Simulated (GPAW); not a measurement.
# GaN (P6_3mc) in GPAW: notebook

One crystal, GaN, is run at these levels: M06-L+D4, PBE, PBEsol; tasks: relaxation of cell and atoms, single point.

All numbers are computed with GPAW 26.7.0; they aren't measurements. Logs are shortened: lines on timing, memory, paths and dates and some standing lists are left out, and cuts for length are marked. The log counts tension as positive stress, the text compression.

## Step 1: Starting point

The structure is hexagonal, space group P6_3mc (No. 186). Conventional cell: a = 3.180 Å, b = 3.180 Å, c = 5.166 Å, α = 90.00°, β = 90.00°, γ = 120.00°. Ga (site symmetry 3m) has 4 N at 1.94 to 1.95 Å as nearest neighbours. Around N (site symmetry 3m) lie 4 Ga at 1.94 to 1.95 Å.

## Step 2: Relaxation of cell and atoms, M06-L+D4

Contents of run.py:

```python
from ase.calculators.mixing import SumCalculator
from ase.filters import FrechetCellFilter
from ase.io import read, write
from ase.optimize import LBFGS
from dftd4.ase import DFTD4
from gpaw import GPAW, PW

atoms = read('POSCAR')

calc = GPAW(mode=PW(800),
            xc='M06-L',
            kpts={'size': (7, 7, 4), 'gamma': True},
            occupations={'name': 'fermi-dirac', 'width': 0.05},
            nbands=18,
            convergence={'density': 1e-05, 'energy': 1e-05},
            maxiter=150,
            txt='gpaw.txt')
atoms.calc = SumCalculator([calc, DFTD4(method='m06l')])
opt = LBFGS(FrechetCellFilter(atoms), trajectory='relax.traj', logfile='-')
done = opt.run(fmax=0.05, steps=100)
calc.write('gs.gpw')
write('result.traj', atoms)
print('Converged:', done)
print('Cell:', atoms.cell.cellpar().round(4))
print('Volume:', round(atoms.get_volume(), 4))
print(atoms.get_scaled_positions().round(5))
```

Contents of POSCAR:

```
GaN
1.0
    3.1800000000      0.0000000000      0.0000000000
   -1.5900000000      2.7539607840      0.0000000000
    0.0000000000      0.0000000000      5.1660000000
Ga N
2 2
Direct
    0.6666666667      0.3333333333      0.5000000000
    0.3333333333      0.6666666667      0.0000000000
    0.6666666667      0.3333333333      0.8750000000
    0.3333333333      0.6666666667      0.3750000000
```

Potentials or basis: GPAW PAW data sets (gpaw-data 1.2.1), pw.

On the command line:

```sh
$ OMP_NUM_THREADS=1 python run.py
```

gpaw.txt:

```text
__  _  _
 | _ |_)|_||  |
 |__||  | ||/\| - 26.7.0

Input parameters:
  mode=PW(ecut=800.0),
  convergence={'density': 1e-05, 'energy': 1e-05},
  kpts=MonkhorstPack(size=(7, 7, 4), gamma=True),
  maxiter=150,
  nbands=18,
  occupations=Occupations(name='fermi-dirac', width=0.05),
  xc=XC(name='M06-L')

Diagonalizing LCAO Hamiltonian
Converting LCAO to pw mode

           N

           Ga
        N

        Ga

Atoms  # Å, Bohr magnetons
|   | symbol |         x |        y |        z |    initial magnetic moments |
|---|--------|-----------|----------|----------|-----------------------------|
| 0 |     Ga |  1.590000 | 0.917987 | 2.583000 | ( 0.0000,  0.0000,  0.0000) |
| 1 |     Ga | -0.000000 | 1.835974 | 0.000000 | ( 0.0000,  0.0000,  0.0000) |
| 2 |      N |  1.590000 | 0.917987 | 4.520250 | ( 0.0000,  0.0000,  0.0000) |
| 3 |      N | -0.000000 | 1.835974 | 1.937250 | ( 0.0000,  0.0000,  0.0000) |

Unit cell  # Å
| periodic |         x |        y |        z |  lengths |     angles |
|----------|-----------|----------|----------|----------|------------|
|      yes |  3.180000 | 0.000000 | 0.000000 | 3.180000 |  90.000000 |
|      yes | -1.590000 | 2.753961 | 0.000000 | 3.180000 |  90.000000 |
|      yes |  0.000000 | 0.000000 | 5.166000 | 5.166000 | 120.000000 |

Number of symmetries: 6
Symmetry operations  # r_c * U_cc + t_c -> r_c
|   | kind |            matrix            |
|---|------|------------------------------|
| 0 |  σ   |  1, 1, 0,  0,-1, 0,  0, 0, 1 |
| 1 |  E   |  1, 0, 0,  0, 1, 0,  0, 0, 1 |
| 2 |  C3  |  0, 1, 0, -1,-1, 0,  0, 0, 1 |
| 3 |  σ   |  0,-1, 0, -1, 0, 0,  0, 0, 1 |
| 4 |  σ   | -1, 0, 0,  1, 1, 0,  0, 0, 1 |
| 5 |  C3  | -1,-1, 0,  1, 0, 0,  0, 0, 1 |
[... 201 lines left out ...]
Stress tensor  # eV/Ang^3
|         x |         y |         z |
|-----------|-----------|-----------|
| -0.099179 | -0.000000 |  0.000000 |
|  0.000000 | -0.099179 |  0.000000 |
|  0.000000 |  0.000000 | -0.112060 |

Forces  # eV/Ang
|        x |       y |        z |
|----------|---------|----------|
| -0.00000 | 0.00000 | -0.18378 |  # Ga   0
| -0.00000 | 0.00000 | -0.18616 |  # Ga   1
|  0.00000 | 0.00000 |  0.18699 |  # N    2
| -0.00000 | 0.00000 |  0.19201 |  # N    3

Interpolating wave functions to new cell

           N

           Ga
        N

        Ga

Atoms  # Å, Bohr magnetons
|   | symbol |         x |        y |         z |    initial magnetic moments |
|---|--------|-----------|----------|-----------|-----------------------------|
| 0 |     Ga |  1.595977 | 0.921438 |  2.591416 | ( 0.0000,  0.0000,  0.0000) |
| 1 |     Ga | -0.000000 | 1.842876 | -0.002672 | ( 0.0000,  0.0000,  0.0000) |
| 2 |      N |  1.595977 | 0.921438 |  4.542278 | ( 0.0000,  0.0000,  0.0000) |
| 3 |      N | -0.000000 | 1.842876 |  1.948296 | ( 0.0000,  0.0000,  0.0000) |

Unit cell  # Å
| periodic |         x |         y |        z |  lengths |     angles |
|----------|-----------|-----------|----------|----------|------------|
|      yes |  3.191955 | -0.000000 | 0.000000 | 3.191955 |  90.000000 |
|      yes | -1.595977 |  2.764314 | 0.000000 | 3.191955 |  90.000000 |
|      yes |  0.000000 |  0.000000 | 5.188107 | 5.188107 | 120.000000 |

Number of symmetries: 6
Symmetry operations  # r_c * U_cc + t_c -> r_c
|   | kind |            matrix            |
|---|------|------------------------------|
| 0 |  σ   |  1, 1, 0,  0,-1, 0,  0, 0, 1 |
| 1 |  E   |  1, 0, 0,  0, 1, 0,  0, 0, 1 |
| 2 |  C3  |  0, 1, 0, -1,-1, 0,  0, 0, 1 |
| 3 |  σ   |  0,-1, 0, -1, 0, 0,  0, 0, 1 |
| 4 |  σ   | -1, 0, 0,  1, 1, 0,  0, 0, 1 |
| 5 |  C3  | -1,-1, 0,  1, 0, 0,  0, 0, 1 |
[... 125 lines left out ...]
convergence criteria:
- Maximum integral of absolute [dens]ity change: 1e-05 electrons / valence electron
- Maximum [total energy] change in last 3 cyles: 1e-05 eV / valence electron
- Maximum integral of absolute [eigenst]ate change: 4e-08 eV^2 / valence electron
maximum number of iterations: 150

SCF iterations
|iter     | |      energy | eigst |  dens |
|---------|-|-------------|-------|-------|
|iter:   1| |-4835538.541931 |+10.31 |       |
|iter:   2| | 5611.073997 | +4.46 | +0.15 |
|iter:   3| | 4208.173041 | +3.01 | +0.02 |
|iter:   4| | 2229.700899 | +2.56 | -0.09 |
|iter:   5| | 1830.044970 | +2.43 | -0.18 |
|iter:   6| |  924.392100 | +2.96 | -0.29 |
|iter:   7| |  254.149479 | +4.04 | -0.48 |
|iter:   8| |-2659.676845 | +5.01 | -0.63 |
|iter:   9| |-5049.845738 | +5.33 | +0.10 |
|iter:  10| | 2544.177401 | +3.30 | +0.08 |
|iter:  11| |  729.301964 | +1.92 | -0.64 |
|iter:  12| |  -58.760244 | +0.16 | -0.47 |
|iter:  13| |  -48.619686 | -0.78 | -0.53 |
|iter:  14| |  -50.940189 | -1.13 | -0.65 |
|iter:  15| |  -52.450781 | -1.97 | -0.65 |
|iter:  16| |  -44.535102 | -0.99 | -0.65 |
|iter:  17| |  -39.770338 | -0.82 | -0.75 |
|iter:  18| |  -37.264025 | -1.10 | -0.95 |
|iter:  19| |  -37.650095 | -1.24 | -1.28 |
|iter:  20| |  -38.155398 | -1.91 | -1.73 |
[... 40 lines left out ...]
| 3 |      N | -0.000000 | 1.871000 |  1.985728 | ( 0.0000,  0.0000,  0.0000) |

Unit cell  # Å
| periodic |         x |         y |         z |  lengths |     angles |
|----------|-----------|-----------|-----------|----------|------------|
|      yes |  3.240667 | -0.000000 | -0.000000 | 3.240667 |  90.000000 |
|      yes | -1.620334 |  2.806500 |  0.000000 | 3.240667 |  90.000000 |
|      yes | -0.000000 |  0.000000 |  5.271622 | 5.271622 | 120.000000 |

Number of symmetries: 2
Symmetry operations  # r_c * U_cc + t_c -> r_c
|   | kind |            matrix            |
|---|------|------------------------------|
| 0 |  E   |  1, 0, 0,  0, 1, 0,  0, 0, 1 |
| 1 |  σ   |  0,-1, 0, -1, 0, 0,  0, 0, 1 |
[... 219 lines left out ...]
        N  Ga

        Ga

Atoms  # Å, Bohr magnetons
|   | symbol |        x |        y |         z |    initial magnetic moments |
|---|--------|----------|----------|-----------|-----------------------------|
| 0 |     Ga | 1.623173 | 0.937145 |  2.632619 | ( 0.0000,  0.0000,  0.0000) |
| 1 |     Ga | 0.000005 | 1.874281 | -0.007083 | ( 0.0000,  0.0000,  0.0000) |
| 2 |      N | 1.623166 | 0.937149 |  4.626639 | ( 0.0000,  0.0000,  0.0000) |
| 3 |      N | 0.000011 | 1.874278 |  1.987408 | ( 0.0000,  0.0000,  0.0000) |

Unit cell  # Å
| periodic |         x |        y |         z |  lengths |     angles |
|----------|-----------|----------|-----------|----------|------------|
|      yes |  3.246354 | 0.000001 | -0.000000 | 3.246354 |  90.000000 |
|      yes | -1.623176 | 2.811425 |  0.000000 | 3.246354 |  90.000000 |
|      yes | -0.000000 | 0.000000 |  5.279224 | 5.279224 | 119.999970 |

Number of symmetries: 2
Symmetry operations  # r_c * U_cc + t_c -> r_c
|   | kind |            matrix            |
|---|------|------------------------------|
| 0 |  E   |  1, 0, 0,  0, 1, 0,  0, 0, 1 |
| 1 |  σ   |  0,-1, 0, -1, 0, 0,  0, 0, 1 |
[... 125 lines left out ...]
convergence criteria:
- Maximum integral of absolute [dens]ity change: 1e-05 electrons / valence electron
- Maximum [total energy] change in last 3 cyles: 1e-05 eV / valence electron
- Maximum integral of absolute [eigenst]ate change: 4e-08 eV^2 / valence electron
maximum number of iterations: 150

SCF iterations
|iter     | |      energy | eigst |  dens |
|---------|-|-------------|-------|-------|
|iter:   1| |  197.379623 | +4.75 |       |
|iter:   2| |  -81.876371 | +2.82 | -0.19 |
|iter:   3| |  -53.820561 | +2.25 | -0.28 |
|iter:   4| |  -37.761072 | +0.80 | -0.67 |
|iter:   5| |  -38.406862 | -0.82 | -1.47 |
|iter:   6| |  -38.362442 | -2.47 | -1.37 |
|iter:   7| |  -38.278644 | -2.22 | -1.41 |
|iter:   8| |  -38.276044 | -2.71 | -1.75 |
|iter:   9| |  -38.277346 | -4.28 | -2.00 |
|iter:  10| |  -38.271815 | -3.44 | -1.97 |
|iter:  11| |  -38.268698 | -3.65 | -2.14 |
|iter:  12| |  -38.263051 | -3.25 | -2.24 |
|iter:  13| |  -38.265316 | -4.05 | -2.70 |
|iter:  14| |  -38.270546 | -3.79 | -2.81 |
|iter:  15| |  -38.270800 | -4.67 | -3.18 |
|iter:  16| |  -38.270805 | -5.73 | -3.68 |
|iter:  17| |  -38.270808c| -6.28 | -4.09 |
|iter:  18| |  -38.270810c| -6.34 | -4.50 |
|iter:  19| |  -38.270808c| -6.80 | -4.93 |
|iter:  20| |  -38.270808c| -8.46c| -5.36c|
[... 65 lines left out ...]
        N  Ga

        Ga

Atoms  # Å, Bohr magnetons
|   | symbol |        x |        y |         z |    initial magnetic moments |
|---|--------|----------|----------|-----------|-----------------------------|
| 0 |     Ga | 1.624035 | 0.937645 |  2.634653 | ( 0.0000,  0.0000,  0.0000) |
| 1 |     Ga | 0.000006 | 1.875278 | -0.005585 | ( 0.0000,  0.0000,  0.0000) |
| 2 |      N | 1.624021 | 0.937653 |  4.626219 | ( 0.0000,  0.0000,  0.0000) |
| 3 |      N | 0.000021 | 1.875270 |  1.986422 | ( 0.0000,  0.0000,  0.0000) |

Unit cell  # Å
| periodic |         x |        y |         z |  lengths |     angles |
|----------|-----------|----------|-----------|----------|------------|
|      yes |  3.248083 | 0.000000 | -0.000000 | 3.248083 |  89.999999 |
|      yes | -1.624041 | 2.812923 |  0.000000 | 3.248083 |  90.000001 |
|      yes | -0.000000 | 0.000000 |  5.280336 | 5.280336 | 119.999985 |

Number of symmetries: 2
Symmetry operations  # r_c * U_cc + t_c -> r_c
|   | kind |            matrix            |
|---|------|------------------------------|
| 0 |  E   |  1, 0, 0,  0, 1, 0,  0, 0, 1 |
| 1 |  σ   |  0,-1, 0, -1, 0, 0,  0, 0, 1 |
[... 135 lines left out ...]
|iter:   2| |  -21.198544 | +2.74 | -0.17 |
|iter:   3| |  -64.911746 | +2.24 | -0.27 |
|iter:   4| |  -37.443206 | +0.86 | -0.59 |
|iter:   5| |  -38.360987 | -0.72 | -1.52 |
|iter:   6| |  -38.332257 | -2.29 | -1.44 |
|iter:   7| |  -38.305991 | -3.42 | -1.46 |
|iter:   8| |  -38.270820 | -2.77 | -1.53 |
|iter:   9| |  -38.265527 | -2.92 | -1.71 |
|iter:  10| |  -38.266931 | -4.54 | -1.96 |
|iter:  11| |  -38.266798 | -3.73 | -1.95 |
|iter:  12| |  -38.268263 | -3.25 | -2.09 |
|iter:  13| |  -38.270757 | -3.64 | -2.40 |
|iter:  14| |  -38.271299 | -4.42 | -2.68 |
|iter:  15| |  -38.271682 | -4.55 | -2.82 |
|iter:  16| |  -38.271717 | -5.06 | -3.44 |
|iter:  17| |  -38.271741c| -5.18 | -3.78 |
|iter:  18| |  -38.271726c| -5.61 | -4.23 |
|iter:  19| |  -38.271724c| -6.36 | -4.69 |
|iter:  20| |  -38.271723c| -7.62c| -4.93 |
|iter:  21| |  -38.271723c| -7.51c| -5.52c|

Converged in 21 steps
Energy contributions relative to reference atoms: (reference = -108732.786066)

Energy contributions:
  Kinetic:          41.959072
  Coulomb:         -35.911509
  Zero:              0.372646
  External:          0.000000
  Xc:              -44.691932
  Entropy:          -0.000000
  Spinorbit:         0.000000
  ----------------------------
  Free energy:     -38.271723
  Extrapolated:    -38.271723
[... 38 lines left out ...]
Forces  # eV/Ang
|        x |        y |        z |
|----------|----------|----------|
|  0.00010 | -0.00006 |  0.02540 |  # Ga   0
| -0.00010 |  0.00006 |  0.02576 |  # Ga   1
| -0.00023 |  0.00014 | -0.02104 |  # N    2
|  0.00025 | -0.00014 | -0.02218 |  # N    3

# Writing to gs.gpw (mode='')
```

It took 21 min on 1 thread of Arm Neoverse V2, shared host; peak memory 0.57 GiB.

Results:

- Free energy: -38.5509 eV
- Relaxed volume: 12.06 Å³/atom
- Relaxed cell: a = 3.248 Å, b = 3.248 Å, c = 5.280 Å, α = 90.00°, β = 90.00°, γ = 120.00°
- Space group after relaxing (to 0.05 Å): P6_3mc (No. 186)
- Energy gained by relaxing: 36.3 meV/atom
- Ionic steps: 5
- Pressure after relaxing: -0.1 GPa
- Largest force after relaxing: 0.026 eV/Å
- Band gap on the k mesh: 1.71 eV, direct
- Dispersion energy per atom: -0.070 eV

Forces on the atoms (eV/Å):
```
Ga   0.000  0.000  0.025
Ga   0.000  0.000  0.026
N    0.000  0.000 -0.021
N    0.000  0.000 -0.022
```

Stress tensor (GPa, compression positive):
```
 0.01  0.00  0.00
 0.00  0.01  0.00
 0.00  0.00 -0.27
```

Step by step:
| step | energy change (eV) | largest force (eV/Å) | pressure (GPa) | volume (Å³) |
| --- | --- | --- | --- | --- |
| 1 | 0.0000 | 0.1921 | 15.57 | 45.24 |
| 2 | -0.0502 | 0.0824 | 12.37 | 45.78 |
| 3 | -0.1423 | 0.1119 | 1.25 | 47.95 |
| 4 | -0.1446 | 0.0712 | 0.19 | 48.18 |
| 5 | -0.1452 | 0.0255 | -0.08 | 48.24 |

Final structure:
```xyz
4
Lattice="3.2481 0.0000 0.0000 -1.6240 2.8129 0.0000 0.0000 0.0000 5.2803" Properties=species:S:1:pos:R:3 pbc="T T T"
Ga    1.6240    0.9376    2.6347
Ga    0.0000    1.8753   -0.0056
N     1.6240    0.9377    4.6262
N     0.0000    1.8753    1.9864
```

Levels at points of the mesh, in eV from the valence-band top:
| k point | band 4 | band 5 | band 6 | band 7 | band 8 | band 9 | band 10 | band 11 | band 12 | band 13 |
| --- | --- | --- | --- | --- | --- | --- | --- | --- | --- | --- |
| (0.00, 0.00, 0.00) | -0.94 | -0.94 | -0.02 | 0.00 | 0.00 | 1.71 | 4.40 | 9.20 | 10.44 | 10.44 |
| (0.00, 0.00, 0.50) | -3.86 | -0.48 | -0.48 | -0.48 | -0.48 | 4.28 | 4.28 | 8.72 | 8.72 | 10.95 |

Caveat: the data sets keep Ga 3d, Li 1s and Be 1s frozen, and some such compounds lay over 1.5 % in volume off other programs; the real-space grid changes only in steps as the cell moves; the PAW data sets were made with another functional, which shifts forces and pressure a little. Zero-point motion and thermal expansion aren't in these numbers.

## Step 3: Single point, PBE

Contents of run.py:

```python
from ase.dft.bandgap import bandgap
from ase.io import write
from ase.spacegroup import crystal
from ase.units import GPa
from gpaw import GPAW, PW

# Ga 2b
# N 2b
atoms = crystal(['Ga', 'N'],
                basis=[[0.6666666667, 0.3333333333, 0.5],
                       [0.6666666667, 0.3333333333, 0.875]],
                spacegroup=186, setting=1,  # P6_3mc
                cellpar=[3.18, 3.18, 5.166, 90.0, 90.0, 120.0],
                primitive_cell=True)

calc = GPAW(mode=PW(800),
            xc='PBE',
            kpts={'size': (4, 4, 2), 'gamma': True},
            occupations={'name': 'fermi-dirac', 'width': 0.05},
            nbands=18,
            convergence={'density': 1e-05, 'energy': 1e-05},
            maxiter=60,
            txt='gpaw.txt')
atoms.calc = calc
energy = atoms.get_potential_energy()
forces = atoms.get_forces()
stress = atoms.get_stress()
calc.write('gs.gpw')
write('result.traj', atoms)
print(f'Energy: {energy:.6f} eV')
print('Forces (eV/A):')
print(forces.round(4))
print('Stress (GPa):', (stress / GPa).round(3))
print('Fermi level:', round(calc.get_fermi_level(), 4), 'eV')
print(f'Gap: {bandgap(calc)[0]:.4f} eV, direct: {bandgap(calc, direct=True)[0]:.4f} eV')
```

Potentials or basis: GPAW PAW data sets (gpaw-data 1.2.1), pw.

On the command line:

```sh
$ OMP_NUM_THREADS=1 python run.py
```

Wall time 8.2 s (1 thread of Arm Neoverse V2, shared host); peak memory 0.15 GiB.

These settings aren't checked as converged: the numbers below hold their error.

What came out:

```yaml
Free_energy: -24.0782 eV
Pressure: 15.2 GPa
Largest_force: 0.176 eV/Å
Band_gap_on_the_k_mesh: 2.07 eV, direct
```

Caveat: the k mesh is coarse (spacing up to 0.61 Å⁻¹), so the values aren't converged; the data sets keep Ga 3d, Li 1s and Be 1s frozen, and some such compounds lay over 1.5 % in volume off other programs.

## Step 4: Relaxation of cell and atoms, PBEsol

Contents of run.py:

```python
from ase import Atoms
from ase.filters import FrechetCellFilter
from ase.io import write
from ase.optimize import BFGS
from gpaw import GPAW, PW, setup_paths

setup_paths.insert(0, '.')

atoms = Atoms(['Ga', 'Ga', 'N', 'N'],
              cell=[[3.18, 0.0, 0.0],
                    [-1.59, 2.753960784, 0.0],
                    [0.0, 0.0, 5.166]],
              scaled_positions=[[0.6666666667, 0.3333333333, 0.5],
                                [0.3333333333, 0.6666666667, 0.0],
                                [0.6666666667, 0.3333333333, 0.875],
                                [0.3333333333, 0.6666666667, 0.375]],
              pbc=True)

calc = GPAW(mode=PW(800),
            xc='PBEsol',
            kpts={'size': (7, 7, 4), 'gamma': True},
            occupations={'name': 'fermi-dirac', 'width': 0.05},
            nbands=18,
            convergence={'density': 1e-06, 'energy': 1e-06, 'eigenstates': 1e-10},
            maxiter=150,
            txt='gpaw.txt')
atoms.calc = calc
opt = BFGS(FrechetCellFilter(atoms), trajectory='relax.traj', logfile='-')
done = opt.run(fmax=0.01, steps=60)
calc.write('gs.gpw')
write('result.traj', atoms)
print('Converged:', done)
print('Cell:', atoms.cell.cellpar().round(4))
print('Volume:', round(atoms.get_volume(), 4))
print(atoms.get_scaled_positions().round(5))
```

Potentials or basis: PAW data sets generated in the run's folder for this functional, pw.

On the command line:

```sh
$ gpaw-setup -f PBEsol Ga N
$ OMP_NUM_THREADS=1 python run.py
```

It took 2.2 min on 1 thread of Arm Neoverse V2, shared host; peak memory 0.25 GiB.

It converged, with:

* Free energy: -26.0980 eV
* Relaxed volume: 11.80 Å³/atom
* Relaxed cell: a = 3.224 Å, b = 3.224 Å, c = 5.243 Å, α = 90.00°, β = 90.00°, γ = 120.00°
* Space group after relaxing (to 0.05 Å): P6_3mc (No. 186)
* Energy gained by relaxing: 15.8 meV/atom
* Ionic steps: 6
* Pressure after relaxing: 0.0 GPa
* Band gap on the k mesh: 1.75 eV, direct

Forces on the atoms (eV/Å):
```
Ga   0.000  0.000  0.003
Ga   0.000  0.000  0.003
N    0.000  0.000 -0.003
N    0.000  0.000 -0.003
```

Step by step:
| step | energy change (eV) | largest force (eV/Å) | pressure (GPa) | volume (Å³) |
| --- | --- | --- | --- | --- |
| 1 | 0.0000 | 0.1775 | 9.30 | 45.24 |
| 2 | -0.0198 | 0.0843 | 7.61 | 45.56 |
| 3 | -0.0604 | 0.1147 | 1.16 | 46.91 |
| 4 | -0.0624 | 0.0822 | 0.30 | 47.11 |
| 5 | -0.0634 | 0.0246 | -0.09 | 47.20 |
| 6 | -0.0634 | 0.0028 | -0.05 | 47.19 |

Final structure:
```yaml
crystal:
  lattice:
    - [3.22380, 0.00000, 0.00000]
    - [-1.61190, 2.79189, 0.00000]
    - [0.00000, 0.00000, 5.24262]
  atoms:
    - { symbol: Ga, position: [0.66667, 0.33333, 0.49899] }
    - { symbol: Ga, position: [0.33333, 0.66667, 0.99899] }
    - { symbol: N, position: [0.66667, 0.33333, 0.87601] }
    - { symbol: N, position: [0.33333, 0.66667, 0.37600] }
```

Levels at points of the mesh, in eV from the valence-band top:
| k point | band 6 | band 7 | band 8 | band 9 | band 10 | band 11 |
| --- | --- | --- | --- | --- | --- | --- |
| (0.00, 0.00, 0.00) | -0.02 | 0.00 | 0.00 | 1.75 | 4.05 | 9.02 |
| (0.00, 0.00, 0.50) | -0.52 | -0.52 | -0.52 | 4.08 | 4.08 | 8.30 |

Caveat: the data sets keep Ga 3d, Li 1s and Be 1s frozen, and some such compounds lay over 1.5 % in volume off other programs; the real-space grid changes only in steps as the cell moves. Zero-point motion and thermal expansion aren't in these numbers.
